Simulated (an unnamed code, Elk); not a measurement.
## Band table of ZrRh

```
Zr Rh
1.0
     3.29500    0.00000    0.00000
     0.00000    3.29500    0.00000
     0.00000    0.00000    3.29500
Zr Rh
1 1
Direct
  0.50000 0.50000 0.50000
  0.00000 0.00000 0.00000
```

Atoms are numbered in the order listed.

The cell is COD entry 1523579, as deposited and not checked against the literature; nothing was relaxed.

Spin polarisation is left out, and whether a magnetic state lies lower isn't shown here.

These are results of Elk 11.2.3 with local patches, DFT, PBE, all-electron APW+lo, Dirac cores, scalar-relativistic bands, not measurements.

Settings: a Γ-centred 9×9×9 k mesh, Fermi–Dirac smearing of 0.0272 eV, R·Kmax = 8 on the mean sphere radius, lmax = 10, no spin polarisation; the unnamed code's LAPW agrees with Elk's plain run of this crystal in finding no gap (where the two part, Elk's levels and gaps are left out).

Path points, in fractions of the reciprocal vectors: Γ (0.000, 0.000, 0.000), X (0.000, 0.500, 0.000), M (0.500, 0.500, 0.000), R (0.500, 0.500, 0.500). Levels in eV from the Fermi level; bands 9 to 22, counted from the lowest band of the run. The gap is zero.

```
# k(1/Å) point b9 b10 b11 b12 b13 b14 b15 b16 b17 b18 b19 b20 b21 b22
0.000 Γ -6.89 -4.87 -4.87 -2.28 -2.28 -2.28 1.09 1.09 4.16 4.16 4.16 7.97 7.97 7.97
0.079 - -6.85 -4.85 -4.84 -2.28 -2.28 -2.27 1.06 1.10 4.04 4.04 4.14 7.86 8.12 8.12
0.159 - -6.75 -4.80 -4.77 -2.29 -2.29 -2.25 0.96 1.14 3.74 3.74 4.09 7.53 8.53 8.53
0.238 - -6.58 -4.73 -4.65 -2.31 -2.31 -2.22 0.82 1.19 3.35 3.35 4.01 7.08 9.11 9.11
0.318 - -6.36 -4.63 -4.50 -2.32 -2.32 -2.17 0.62 1.25 2.91 2.91 3.91 6.55 9.80 9.80
0.397 - -6.07 -4.50 -4.31 -2.34 -2.34 -2.11 0.38 1.29 2.49 2.49 3.78 6.03 10.55 10.55
0.477 - -5.74 -4.35 -4.12 -2.35 -2.35 -2.04 0.11 1.28 2.09 2.09 3.65 5.58 11.34 11.34
0.556 - -5.38 -4.18 -3.92 -2.36 -2.36 -1.97 -0.17 1.20 1.73 1.73 3.52 5.26 12.17 12.17
0.636 - -5.00 -4.00 -3.74 -2.37 -2.37 -1.91 -0.46 1.02 1.42 1.42 3.39 5.09 13.01 13.01
0.715 - -4.62 -3.82 -3.60 -2.37 -2.37 -1.85 -0.72 0.76 1.17 1.17 3.28 5.07 13.85 13.85
0.795 - -4.27 -3.66 -3.51 -2.37 -2.37 -1.80 -0.95 0.49 0.99 0.99 3.19 5.13 13.93 14.20
0.874 - -4.00 -3.55 -3.48 -2.37 -2.37 -1.77 -1.11 0.28 0.87 0.87 3.13 5.20 13.84 13.89
0.953 X -3.88 -3.50 -3.48 -2.37 -2.37 -1.75 -1.16 0.21 0.84 0.84 3.12 5.24 13.70 13.88
1.033 - -3.88 -3.51 -3.50 -2.39 -2.36 -1.81 -1.09 0.13 0.91 0.93 3.13 5.23 13.64 13.81
1.112 - -3.90 -3.59 -3.46 -2.46 -2.29 -1.96 -0.88 0.00 1.12 1.12 3.19 5.24 13.41 13.70
1.192 - -3.97 -3.72 -3.36 -2.56 -2.17 -2.13 -0.60 -0.13 1.34 1.42 3.27 5.23 13.03 13.27
1.271 - -4.10 -3.89 -3.17 -2.68 -2.39 -1.87 -0.27 -0.24 1.55 1.78 3.38 5.22 12.55 12.59
1.351 - -4.25 -4.07 -2.92 -2.82 -2.62 -1.53 -0.32 0.09 1.71 2.16 3.49 5.20 11.90 12.13
1.430 - -4.41 -4.24 -2.96 -2.83 -2.62 -1.12 -0.37 0.46 1.81 2.55 3.61 5.15 11.32 11.69
1.510 - -4.57 -4.40 -3.10 -3.02 -2.29 -0.67 -0.40 0.82 1.83 2.93 3.72 5.07 10.84 11.31
1.589 - -4.72 -4.53 -3.22 -3.17 -1.93 -0.41 -0.19 1.16 1.76 3.28 3.82 4.97 10.45 11.00
1.669 - -4.84 -4.64 -3.33 -3.30 -1.57 -0.40 0.27 1.44 1.62 3.58 3.90 4.84 10.17 10.77
1.748 - -4.93 -4.72 -3.40 -3.39 -1.25 -0.36 0.70 1.43 1.63 3.81 3.96 4.72 9.99 10.61
1.827 - -4.98 -4.77 -3.45 -3.45 -1.04 -0.29 1.02 1.24 1.71 3.97 4.01 4.63 9.90 10.53
1.907 M -5.00 -4.79 -3.46 -3.46 -0.97 -0.25 1.16 1.16 1.72 4.02 4.02 4.60 9.88 10.50
1.986 - -4.98 -4.77 -3.46 -3.44 -1.03 -0.30 1.08 1.18 1.72 3.96 4.02 4.63 9.90 10.53
2.066 - -4.93 -4.72 -3.43 -3.37 -1.23 -0.46 0.92 1.24 1.67 3.77 4.01 4.73 9.94 10.65
2.145 - -4.87 -4.63 -3.39 -3.25 -1.50 -0.73 0.75 1.30 1.55 3.51 4.00 4.90 9.93 10.93
2.224 - -4.80 -4.51 -3.32 -3.08 -1.82 -1.08 0.60 1.34 1.38 3.18 4.00 5.13 9.87 11.35
2.303 - -4.76 -4.37 -3.25 -2.89 -2.17 -1.48 0.51 1.18 1.35 2.84 3.99 5.41 9.77 11.88
2.383 - -4.75 -4.23 -3.16 -2.67 -2.52 -1.85 0.46 1.00 1.34 2.51 3.99 5.73 9.65 12.46
2.462 - -4.81 -4.14 -3.06 -2.87 -2.45 -2.15 0.49 0.85 1.31 2.22 3.99 6.07 9.51 13.04
2.541 - -4.95 -4.11 -3.21 -2.95 -2.35 -2.24 0.61 0.76 1.27 2.01 3.99 6.40 9.36 13.01
2.621 - -5.19 -4.15 -3.53 -2.84 -2.44 -2.08 0.65 0.90 1.23 1.92 4.00 6.73 9.21 12.40
2.700 - -5.48 -4.23 -3.82 -2.73 -2.44 -1.99 0.65 1.20 1.25 1.97 4.02 7.03 9.05 11.74
2.779 - -5.79 -4.35 -4.09 -2.63 -2.42 -1.97 0.69 1.17 1.69 2.15 4.04 7.29 8.88 11.06
2.859 - -6.09 -4.48 -4.32 -2.53 -2.38 -2.01 0.75 1.14 2.20 2.46 4.06 7.51 8.70 10.38
2.938 - -6.36 -4.61 -4.51 -2.44 -2.34 -2.08 0.84 1.12 2.74 2.85 4.09 7.69 8.52 9.70
3.017 - -6.59 -4.71 -4.66 -2.38 -2.31 -2.15 0.93 1.11 3.27 3.29 4.12 7.82 8.33 9.07
3.097 - -6.75 -4.80 -4.78 -2.32 -2.29 -2.22 1.01 1.10 3.71 3.72 4.14 7.91 8.16 8.52
3.176 - -6.85 -4.85 -4.84 -2.29 -2.28 -2.27 1.07 1.09 4.03 4.04 4.15 7.96 8.02 8.12
3.255 Γ -6.89 -4.87 -4.87 -2.28 -2.28 -2.28 1.09 1.09 4.16 4.16 4.16 7.97 7.97 7.97
3.334 - -6.85 -4.85 -4.85 -2.29 -2.29 -2.26 1.08 1.08 4.00 4.12 4.12 8.01 8.01 8.07
3.413 - -6.75 -4.79 -4.79 -2.31 -2.31 -2.21 1.06 1.06 3.59 4.00 4.00 8.12 8.12 8.32
3.491 - -6.59 -4.69 -4.69 -2.35 -2.35 -2.14 1.03 1.03 3.05 3.81 3.81 8.29 8.29 8.61
3.570 - -6.37 -4.56 -4.56 -2.41 -2.41 -2.06 0.99 0.99 2.49 3.58 3.58 8.50 8.50 8.86
3.648 - -6.10 -4.40 -4.40 -2.49 -2.49 -2.00 0.97 0.97 2.01 3.33 3.33 8.72 8.72 9.05
3.727 - -5.79 -4.22 -4.22 -2.58 -2.58 -2.01 0.97 0.97 1.67 3.05 3.05 8.93 8.93 9.18
3.806 - -5.45 -4.02 -4.02 -2.69 -2.69 -2.13 1.00 1.00 1.54 2.78 2.78 9.12 9.12 9.26
3.884 - -5.08 -3.80 -3.80 -2.80 -2.80 -2.35 1.05 1.05 1.63 2.52 2.52 9.28 9.28 9.29
3.963 - -4.70 -3.58 -3.58 -2.91 -2.91 -2.64 1.10 1.10 1.92 2.30 2.30 9.29 9.41 9.41
4.042 - -4.32 -3.37 -3.37 -3.01 -3.01 -2.94 1.11 1.11 2.17 2.17 2.34 9.25 9.49 9.49
4.120 - -3.96 -3.19 -3.18 -3.18 -3.09 -3.09 1.02 1.02 2.18 2.18 2.88 9.16 9.55 9.55
4.199 - -3.69 -3.32 -3.19 -3.19 -2.97 -2.97 0.84 0.84 2.34 2.34 3.47 9.01 9.57 9.57
4.278 - -3.70 -3.24 -3.24 -3.13 -2.81 -2.81 0.60 0.60 2.59 2.59 4.11 8.76 9.57 9.57
4.356 - -3.77 -3.28 -3.28 -2.84 -2.66 -2.66 0.34 0.34 2.90 2.90 4.78 8.38 9.54 9.54
4.435 - -3.79 -3.30 -3.30 -2.57 -2.53 -2.53 0.08 0.08 3.24 3.24 5.46 7.88 9.48 9.48
4.513 - -3.75 -3.30 -3.30 -2.42 -2.42 -2.36 -0.17 -0.17 3.60 3.60 6.13 7.33 9.40 9.40
4.592 - -3.65 -3.28 -3.28 -2.32 -2.32 -2.21 -0.40 -0.40 3.94 3.94 6.60 6.99 9.28 9.28
4.671 - -3.52 -3.26 -3.26 -2.25 -2.25 -2.13 -0.61 -0.61 4.26 4.26 6.25 7.54 9.15 9.15
4.749 - -3.37 -3.23 -3.23 -2.18 -2.18 -2.10 -0.77 -0.77 4.51 4.51 5.90 8.15 9.02 9.02
4.828 - -3.25 -3.21 -3.21 -2.14 -2.14 -2.11 -0.88 -0.88 4.68 4.68 5.68 8.67 8.93 8.93
4.907 R -3.21 -3.21 -3.21 -2.12 -2.12 -2.12 -0.92 -0.92 4.74 4.74 5.60 8.89 8.89 8.89
4.986 - -3.25 -3.23 -3.21 -2.17 -2.14 -2.07 -0.90 -0.86 4.65 4.71 5.68 8.73 8.79 9.00
5.065 - -3.35 -3.28 -3.21 -2.29 -2.20 -1.94 -0.85 -0.71 4.41 4.62 5.90 8.37 8.50 9.30
5.145 - -3.48 -3.37 -3.21 -2.45 -2.27 -1.78 -0.78 -0.52 4.06 4.47 6.27 7.96 8.09 9.74
5.224 - -3.61 -3.47 -3.22 -2.61 -2.36 -1.61 -0.70 -0.30 3.65 4.28 6.75 7.57 7.60 10.29
5.303 - -3.73 -3.57 -3.21 -2.77 -2.44 -1.45 -0.62 -0.08 3.20 4.08 7.05 7.21 7.36 10.89
5.383 - -3.82 -3.66 -3.21 -2.92 -2.52 -1.34 -0.55 0.13 2.74 3.89 6.51 6.88 8.02 11.29
5.462 - -3.89 -3.74 -3.19 -3.05 -2.58 -1.28 -0.47 0.32 2.28 3.74 5.93 6.57 8.75 11.30
5.541 - -3.93 -3.79 -3.16 -3.16 -2.63 -1.28 -0.40 0.48 1.81 3.63 5.33 6.27 9.51 11.38
5.621 - -3.94 -3.82 -3.25 -3.12 -2.66 -1.34 -0.34 0.62 1.36 3.56 4.73 5.99 10.29 11.52
5.700 - -3.93 -3.83 -3.33 -3.06 -2.64 -1.45 -0.28 0.71 0.92 3.51 4.12 5.74 11.04 11.73
5.779 - -3.88 -3.84 -3.38 -2.99 -2.59 -1.60 -0.22 0.50 0.79 3.47 3.51 5.54 11.74 12.03
5.858 - -3.84 -3.82 -3.43 -2.89 -2.48 -1.77 -0.16 0.09 0.82 2.92 3.42 5.40 12.34 12.42
5.938 - -3.85 -3.74 -3.46 -2.78 -2.33 -1.94 -0.28 -0.10 0.84 2.35 3.35 5.31 12.84 12.90
6.017 - -3.86 -3.65 -3.48 -2.65 -2.14 -2.10 -0.61 -0.04 0.84 1.82 3.26 5.26 13.22 13.36
6.096 - -3.87 -3.57 -3.50 -2.52 -2.24 -1.96 -0.89 0.04 0.84 1.36 3.19 5.24 13.49 13.62
6.176 - -3.88 -3.51 -3.50 -2.41 -2.34 -1.81 -1.09 0.14 0.84 0.99 3.13 5.23 13.65 13.81
6.255 X -3.88 -3.50 -3.48 -2.37 -2.37 -1.75 -1.16 0.21 0.84 0.84 3.12 5.24 13.70 13.88
7.603 R -3.21 -3.21 -3.21 -2.12 -2.12 -2.12 -0.92 -0.92 4.74 4.74 5.60 8.89 8.89 8.89
7.677 - -3.23 -3.22 -3.22 -2.22 -2.08 -2.08 -0.92 -0.86 4.64 4.74 5.67 8.80 8.80 8.93
7.750 - -3.29 -3.26 -3.26 -2.47 -1.95 -1.95 -0.92 -0.72 4.38 4.73 5.86 8.55 8.55 9.01
7.823 - -3.40 -3.32 -3.32 -2.79 -1.76 -1.76 -0.92 -0.58 4.01 4.72 6.17 8.18 8.18 9.11
7.897 - -3.53 -3.37 -3.37 -3.13 -1.52 -1.52 -0.93 -0.46 3.62 4.71 6.58 7.74 7.74 9.21
7.970 - -3.70 -3.48 -3.41 -3.41 -1.24 -1.24 -0.94 -0.37 3.23 4.69 7.06 7.26 7.26 9.32
8.043 - -3.88 -3.80 -3.44 -3.44 -0.94 -0.93 -0.93 -0.31 2.87 4.67 6.76 6.76 7.60 9.42
8.117 - -4.10 -4.07 -3.46 -3.46 -0.95 -0.59 -0.59 -0.27 2.56 4.65 6.24 6.24 8.18 9.52
8.190 - -4.37 -4.26 -3.47 -3.47 -0.95 -0.25 -0.22 -0.22 2.30 4.64 5.74 5.74 8.75 9.62
8.263 - -4.59 -4.43 -3.47 -3.47 -0.96 -0.24 0.14 0.14 2.09 4.62 5.25 5.25 9.30 9.71
8.337 - -4.77 -4.58 -3.47 -3.47 -0.96 -0.24 0.50 0.50 1.93 4.61 4.79 4.79 9.78 9.78
8.410 - -4.90 -4.69 -3.47 -3.47 -0.97 -0.25 0.83 0.83 1.81 4.40 4.40 4.60 9.83 10.17
8.484 - -4.98 -4.76 -3.47 -3.47 -0.96 -0.25 1.07 1.07 1.75 4.12 4.12 4.60 9.87 10.42
8.557 M -5.00 -4.79 -3.46 -3.46 -0.97 -0.25 1.16 1.16 1.72 4.02 4.02 4.60 9.88 10.50
```

Wall-clock times with 2 atoms in the input: unnamed code, 31 s on one thread (processor not recorded). Some hosts were shared with other jobs. The unnamed code was a development build.
